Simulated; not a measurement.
# Ga (C2/c): a series of runs, part 3 of 3

## (6) Single point, PBE

The input, input.yaml:

```yaml
crystal:
  lattice:
    - [1.383, -4.0265, 0.0]
    - [1.383, 4.0265, 0.0]
    - [-0.1174474948, 0.0, 3.3299294416]
  atoms:
    - { symbol: Ga, position: [0.131, 0.869, 0.75] }
    - { symbol: Ga, position: [0.869, 0.131, 0.25] }
hamiltonian:
  xc: pbe
  pseudopotentials: { kind: paw }
kpoints:
  mp_grid: { grid: [10, 10, 8] }
scf:
  occupations: { method: gaussian, width: 0.025 }
output:
  forces: true
  stress: true
  eigenvalues: true
  write_density: true
  write_potential: true
  elf: true
  volumetric_format: npy
```

Potentials or basis: built-in PAW.

Run with:

```bash
$ dft run input.yaml --threads 2 --pin off --max-ram 5632MiB --backend cpu --events-out ev --progress --plain --runs-dir out
```

What it wrote:

```text
Warning: RAYON_NUM_THREADS=2 ignored (pool sized by the plan → 2); use --threads N
Engine: dft, x86_64-unknown-linux-gnu
Pseudopotentials: kind: paw
Pseudopotential: Ga, paw, valence charge 13, recommended cutoff 420 eV (normal), Ga.paw
Functional definition: PBE
  parameter kappa = 0.804
  parameter beta = 0.06672455060314922
  exchange = pbe_x(kappa = kappa, mu = beta*pi^2/3)
  correlation = pbe_c(beta = beta)
Crystal: 2 atoms, lattice volume = 37.086 Å³
Basis set: ecut = 420 eV, 721 PW (Γ), exchange–correlation on 60×60×48 points (8 copies of the dense FFT grid, shifted against one another)
Bands: 17, of which v1, the nominal top of the filled ones, is band 13 counted from 1 (12 counted from 0)
Symmetry: 4 space group operations
Space group: C2/c (ITA 15), of the structure as read, at distance tolerance 3.3e-5 Å
k-points: 227 of 800
Non-local potential: Ga, projectors of the file, l = 0: 2, l = 1: 2, l = 2: 3, l = 3: 1
PAW form: soft (Blöchl's): semilocal exchange-correlation on the pseudo side does not see the compensation charge
PAW one-centre angular grid: Ga, 590 points (default); XC on 64 Gauss nodes
Initial density: superposition of atomic densities (neutral atoms: chi_scale 0, normalization atom), corrected by the library's trained network
Initial wavefunctions: pseudopotential atomic-orbital guess
Functional: x = pbe(κ = 0.804, μ = 0.2195149727645171), c = pbe(β = 0.06672455060314922)
SCF iter   1: F=—  HF=-7565.994809 eV  |F-HF|=—  |Δ(HF+E_count)|=         —  Δρ=1.17e-3  dr2=4.51e-4  ethr=1.77e-3  ⟨swp⟩=6.0  Hψ=18556  notcnv=0
preconditioner: auto → Kerker (q_TF=auto, 2.571 Å⁻¹)  [metal: Δε(μ)=0.012 eV  Ē_g=17.229 eV  σ=0.025 eV  W_gap=0.25  n_scr=12 (ndim 8)  ℏωp=31.1 eV  f_vac=0.000  D(μ)=0.97/eV (n_scr^D=4)]
SCF iter   2: F=—  HF=-7565.994328 eV  |F-HF|=—  |Δ(HF+E_count)|=   4.81e-4  Δρ=7.21e-4  dr2=2.25e-4  ethr=1.73e-6  ⟨swp⟩=2.0  Hψ=8397  notcnv=0
SCF iter   3: F=—  HF=-7565.994318 eV  |F-HF|=—  |Δ(HF+E_count)|=   9.78e-6  Δρ=4.27e-4  dr2=9.50e-5  ethr=8.64e-7  ⟨swp⟩=2.0  Hψ=6081  notcnv=0
SCF iter   4: F=—  HF=-7565.994331 eV  |F-HF|=—  |Δ(HF+E_count)|=   1.27e-5  Δρ=1.88e-4  dr2=8.61e-6  ethr=3.66e-7  ⟨swp⟩=3.0  Hψ=6767  notcnv=0
SCF iter   5: F=—  HF=-7565.994321 eV  |F-HF|=—  |Δ(HF+E_count)|=   1.03e-5  Δρ=3.87e-5  dr2=4.33e-7  ethr=3.31e-8  ⟨swp⟩=2.0  Hψ=6761  notcnv=0
SCF iter   6: F=—  HF=-7565.994321 eV  |F-HF|=—  |Δ(HF+E_count)|=   3.86e-7  Δρ=2.36e-5  dr2=1.05e-7  ethr=3.85e-10  ⟨swp⟩=9.3  Hψ=29084  notcnv=0
SCF iter   7: F=-7565.994321 eV  HF=-7565.994321 eV  |F-HF|=9.54e-9  |Δ(HF+E_count)|=   8.77e-8  Δρ=4.52e-6  dr2=4.81e-9  ethr=3.85e-10  ⟨swp⟩=8.0  Hψ=24541  notcnv=0
SCF 1 converged in 7 iterations: F = -7565.994321 eV  dr2 = 4.81e-9
SCF converged after 7 iterations
Free energy (F): -7565.994321 eV
Harris-Foulkes:  -7565.994321 eV  (|F-HF|=9.54e-9)
Internal energy: -7565.994023 eV  (E = F + TS)
E sigma→0 (E₀):  -7565.994172 eV
Entropy (-TS):   -0.000298 eV (-0.149 meV/atom)
Fermi energy:    9.897262 eV
--- Per-component energies (eV) ---
  E_band       = -67.683196
  E_kinetic    = 230.132736
  E_local      = -3586.544671  (includes V_loc(G=0)·N_el)
  E_nonlocal   = 844.846290
  E_hartree    = 1686.560568
  E_xc         = -138.949978
  E_vxc        = -116.634095  (∫ρ·V_xc dr)
  E_paw        = -3971.841243  (= ΣΔE_a)
  E_vpaw       = -812.600243  (= ΣTr[D̂ρ^β])
  E_aug_tail   = -0.000228  (compensation charges beyond the density's cutoff)
  E_ewald      = -2630.197496
  E_smearing   = -0.000298  (= −TS)
  E_closure    = 0.000000  (closes the sum)
  Σ components = -7565.994321   (vs F -7565.994321, Δ=0.00e0)
--- Forces (eV/Å), atoms counted from 1 ---
  atom   1  Ga    -0.00000000    -0.21447075     0.00000000
  atom   2  Ga     0.00000000     0.21447075    -0.00000000
  max |Σ_I F_I| component: 0.00e0 eV/Å
--- Stress (GPa, compression-positive) ---
        2.599594       0.000000       0.480975
        0.000000       1.788706      -0.000000
        0.480975      -0.000000       0.413536
  P = ⅓ Tr σ = 1.6006 GPa (16.006 kbar)
--- Band table (eV; the first three rows and the last of 227) ---
  k-point 0: bands = ["-5.2424", "-5.2331", "-5.1967", "-5.1730", "-4.8983", "-4.8975", "-4.8690", "-4.8659", "-4.8521", "-4.7156", "-1.3304", "7.8048", "8.2737", "11.5287", "15.3250", "19.5866", "20.0861"]
  k-point 1: bands = ["-5.2527", "-5.2080", "-5.1962", "-5.1497", "-4.9276", "-4.9253", "-4.8569", "-4.8418", "-4.8407", "-4.7406", "-1.1157", "7.8776", "8.0564", "10.4135", "17.4005", "18.5785", "18.6626"]
  k-point 2: bands = ["-5.2579", "-5.1985", "-5.1503", "-5.0959", "-4.9635", "-4.9604", "-4.8770", "-4.8148", "-4.8116", "-4.8002", "-0.4686", "6.1353", "8.7986", "10.1893", "16.0224", "16.2204", "20.2795"]
  k-point 226: bands = ["-5.1935", "-5.1935", "-5.1138", "-5.1138", "-4.9166", "-4.9166", "-4.8840", "-4.8840", "-4.8651", "-4.8651", "3.8917", "3.8917", "5.5045", "5.5045", "20.7439", "20.7439", "21.6977"]
```

Run time: 13 s. Hardware: 2 threads of Intel Xeon at 2.50GHz (Skylake/Cascade Lake), shared host; peak memory 0.43 GiB.

What came out:

* Free energy: -7565.9943 eV
* Pressure: 1.6 GPa
* Largest force: 0.214 eV/Å
* Band gap on the k mesh: none (metal or under the smearing width)

Forces on the atoms (eV/Å):
```
Ga   0.000 -0.214  0.000
Ga   0.000  0.214  0.000
```

Levels at points of the mesh, in eV from the Fermi level:
```csv
k point,band 9,band 10,band 11,band 12,band 13,band 14,band 15,band 16,band 17
"(0.00, 0.00, 0.00)",-14.75,-14.61,-11.23,-2.09,-1.62,1.63,5.43,9.69,10.19
"(0.00, 0.00, -0.50)",-14.68,-14.68,-7.78,-7.78,1.69,1.69,2.45,2.45,11.65
"(0.00, -0.50, 0.00)",-14.68,-14.63,-6.06,-5.02,-1.34,0.01,5.78,6.59,8.44
"(0.00, -0.50, -0.50)",-14.63,-14.63,-2.87,-2.86,-1.64,-1.50,1.75,2.29,4.31
"(-0.50, -0.50, 0.00)",-14.72,-14.67,-9.10,-8.60,4.00,4.57,5.82,6.04,7.55
"(-0.50, -0.50, -0.50)",-14.76,-14.76,-6.01,-6.01,-4.39,-4.39,10.85,10.85,11.80
```

## (7) Summary

```csv
task,level,cell,smearing,gap on the mesh (eV),pressure (GPa),relaxed volume (Å³/atom)
relaxation of cell and atoms,BLYP+D3(BJ),relaxed,fermi-dirac 0.05 eV,none,0.0,18.82
relaxation of cell and atoms,PBEsol+D4,relaxed,fermi-dirac 0.05 eV,none,0.0,17.22
relaxation of cell and atoms,RPBE+D3(BJ),relaxed,fermi-dirac 0.05 eV,none,0.0,14.98
relaxation of cell and atoms,RPBE+D4,relaxed,fermi-dirac 0.05 eV,none,0.0,17.31
single point,PBE,as given,gaussian 0.025 eV,none,1.6,-
```

Alike in all rows: potentials or basis built-in PAW; no spin polarisation; k mesh 10 × 10 × 8; cutoff (eV) 420.

Caveats: the plane-wave basis is chosen anew once the cell has moved, so the energies of steps on either side of that aren't comparable (some runs); pairwise dispersion overbinds metals, which lowers pressure and volume (some runs); the PAW data sets come from PBE, with cores solved anew for the run's functional, which leaves a small shift of forces and pressure (some runs); the volume moved by over 15 % (some runs); the volume moved by -19 % from the deposited cell, more than functionals usually miss (some runs).

Absolute energies hang on the potentials; compare differences alone.
